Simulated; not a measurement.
# PbI2: the cell at several levels of theory, part 2 of 2

Plane waves.

## (4) Relaxing with PBE-D4

input.yaml reads:

```yaml
crystal:
  lattice:
    - [4.5546230592, 0.0, 0.0]
    - [-2.2773115296, 3.9444192739, 0.0]
    - [0.0, 0.0, 14.016984779]
  atoms:
    - { symbol: Pb, position: [0.6666666667, 0.3333333333, 0.4999773784] }
    - { symbol: Pb, position: [0.3333333333, 0.6666666667, -2.26216e-05] }
    - { symbol: I, position: [0.6666666667, 0.3333333333, 0.864988443] }
    - { symbol: I, position: [0.0, 0.0, 0.1350351786] }
    - { symbol: I, position: [0.0, 0.0, 0.6350351786] }
    - { symbol: I, position: [0.3333333333, 0.6666666667, 0.364988443] }
kpoints:
  mp_grid: { grid: [6, 6, 2] }
hamiltonian:
  xc: pbe
  dispersion: d4
scf:
  occupations: { method: fermi_dirac, width: 0.02 }
relax:
  f_tol: 0.005
  cell: {}
```

Run with:

```bash
$ dft run input.yaml --threads 2 --pin off --max-ram 29491MiB --backend cpu --events-out ev --progress --plain --runs-dir out
```

The log of the run (excerpt; [...] marks lines left out):

```text
[...]
Pseudopotentials: kind: paw
Pseudopotential: Pb, paw, valence charge 14, recommended cutoff 420 eV (normal), Pb.paw
Pseudopotential: I, paw, valence charge 17, recommended cutoff 420 eV (normal), I.paw
Functional definition: PBE
[...]
Crystal: 6 atoms, lattice volume = 251.820 Å³
Basis set: ecut = 420 eV, 4937 PW (Γ), exchange–correlation on 64×64×192 points (8 copies of the dense FFT grid, shifted against one another)
Bands: 58, of which v1, the nominal top of the filled ones, is band 48 counted from 1 (47 counted from 0)
Symmetry: 12 space group operations
Space group: P63mc (ITA 186), of the structure as read, at distance tolerance 6.3e-5 Å
k-points: 14 of 72
[...]
SCF iter   1: F=—  HF=-53870.401073 eV  |F-HF|=—  |Δ(HF+E_count)|=         —  Δρ=6.58e-4  dr2=1.13e-3  ethr=1.77e-3  ⟨swp⟩=10.3  Hψ=3705  notcnv=0  defer=1
[...]
  P = ⅓ Tr σ = -0.0222 GPa (-0.222 kbar)
--- Relaxed structure (2 steps of the walk, 2 accepted, 1 SCFs on fresh bases) ---
  F+E_penalty+E_count = -53870.39895100 eV   max|allowed force component| = 1.579e-3 eV/Å   (the final SCF, on the basis selected at the relaxed cell)
  cell:  # Å, volume = 250.6886 Å³
    - [4.547981612287941, 0.0, 2.8939319680637077e-36]
    - [-2.2739908061439706, 3.938667612185867, -1.4469659840318539e-36]
    - [8.90615970206931e-36, 0.0, 13.994796818138427]
  atoms:
    - { symbol: Pb, position: [0.6666666666666666, 0.3333333333333333, 0.4999766113097501] }
    - { symbol: Pb, position: [0.3333333333333333, 0.6666666666666666, -2.338869024996999e-5] }
    - { symbol: I, position: [0.6666666666666666, 0.3333333333333333, 0.8645826259191848] }
    - { symbol: I, position: [-6.144199262401283e-35, -5.4251893924714806e-36, 0.13544176277106526] }
    - { symbol: I, position: [5.131845139731919e-35, -5.4251893924714806e-36, 0.6354417627710653] }
    - { symbol: I, position: [0.3333333333333333, 0.6666666666666666, 0.3645826259191848] }
```

It took 16 s on 2 threads of AMD EPYC 7R13 (Zen 3), shared host; peak memory 0.7 GiB.

Ionic steps:

| step | energy change (meV/atom) | largest force (eV/Å) | pressure (GPa) | volume (Å³/atom) |
| --- | --- | --- | --- | --- |
| 1 | 0.0 | 0.0014 | -0.08 | 41.970 |
| 2 | -0.1 | 0.0016 | -0.02 | 41.781 |
| 3 | -0.1 | 0.0016 | -0.02 | 41.781 |

The table lists every geometry solved, with passes on a fresh basis, whose energies don't compare exactly with the rows above.

|  | before | after | change |
| --- | --- | --- | --- |
| a (Å) | 4.555 | 4.548 | -0.15 % |
| c (Å) | 14.017 | 13.995 | -0.16 % |
| volume (Å³/atom) | 41.970 | 41.781 | -0.45 % |
| shortest distance (Å) | 3.240 | 3.238 | -0.05 % |
| space group | P6_3mc | P6_3mc | same |

## (5) Results

This closing draws on all 2 parts.

```
       level  a (Å)   c (Å)  volume (Å³/atom)  space group  SCF geometries
  PBE-D3(BJ)  4.555  14.017            41.970       P6_3mc               7
r2SCAN+rVV10  4.562  14.116            42.412       P6_3mc               5
      PBE-D4  4.548  13.995            41.781       P6_3mc               3
```

In words: The first relaxation changed the volume by -6.3 % from the start. PBE-D4 gives the smallest cell and r2SCAN+rVV10 the largest; they differ by 1.5 % in volume, a mean of 0.5 % in length.
